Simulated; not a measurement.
Free-standing chains of the atoms of NbN, named by their start (strip: triangular double chain, ladder: square double chain); atoms and period are relaxed, and energies count from relaxed bulk NbN (Fm-3m, 10.81 Å³/atom, gap on the mesh 0.00 eV).

The calculation used DFT PBE, scalar-relativistic, plane waves, PAW.

Cutoff 420 eV, Gaussian smearing of 0.05 eV, energies at zero smearing, symmetry of each start kept, collinear spin where a moment is listed.

```csv
start,atoms,k mesh,excess energy (eV per host atom),period (Å),gap on the mesh (eV),highest filled level or Fermi level under vacuum (eV),size of the moment (μB per cell)
linear chain,2,1×1×16,2.865,3.881,0,4.10,2.00
dimerised chain,2,1×1×16,2.859,3.905,0,3.99,2.00
zigzag chain,2,1×1×18,2.304,3.189,0.09,-,2.00
ladder chain,4,1×1×16,1.535,4.094,0,-,0.36
strip chain*,2,1×1×30,2.306,3.189,0,4.37,2.00
```

* ends far from its start.

Gaps under about 0.2 eV rest on few k points and may close between them. Each run keeps its start's symmetry and one magnetic start, so lower states can exist. Rows stand on unlike meshes and boxes, so starts that end alike can differ by a few hundredths of an eV per atom.

Cost: 5 runs of about 19 core-minutes in all, on Intel Xeon Platinum 8259CL (Skylake/Cascade Lake) (shared hosts).